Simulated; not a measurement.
# MoS2: the effect of functional

MoS2:

```
Mo S
1.0
     3.16158    0.00000    0.00000
    -1.58079    2.73801    0.00000
     0.00000    0.00000    6.18361
Mo S
1 2
Cartesian
  0.0000 0.0000 3.0918
  1.5808 0.9127 4.6048
  0.0000 1.8253 1.5788
```

Measurements of this composition are mostly on another form, of space group No. 194.

The cell isn't the ideal one: volume scaled by 0.94.

Alike in all runs:

| Property | Result |
| --- | --- |
| Program | unnamed code |
| Task | single point |
| Potentials or basis | all-electron LAPW, scalar-relativistic |
| Cutoff | 249 eV (chosen from the basis error) |
| Basis error allowed | 0.002 eV/atom |
| k mesh | 9 × 9 × 4 |
| Occupations | fermi-dirac, width 0.05 eV |
| Spin | no spin polarisation |

```tsv
functional	pressure (GPa)	largest force (eV/Å)
LDA	2.8	0.90
PBEsol	5.6	1.09
r2SCAN	?	?
```

Task: What does the run with functional r2SCAN give?

Result: Pressure 9.7 GPa; largest force 1.17 eV/Å.

Caveats: forces of over 1 eV/Å show positions far from the minimum, so gaps and moduli don't describe the material at rest (some runs); this functional lacks dispersion, which binds the layers, so the pressure and a relaxed spacing across them are unreliable (some runs).

Wall-clock times with 3 atoms in the input: LDA single point, 7.8 s on 2 threads of Arm Neoverse V2; PBEsol single point, 8.7 s on 2 threads of Arm Neoverse V1; r2SCAN single point, 10 s on 2 threads of Arm Neoverse V2. The times give a sense of scale, and aren't a controlled comparison. The hosts were shared, and the program was a development build.
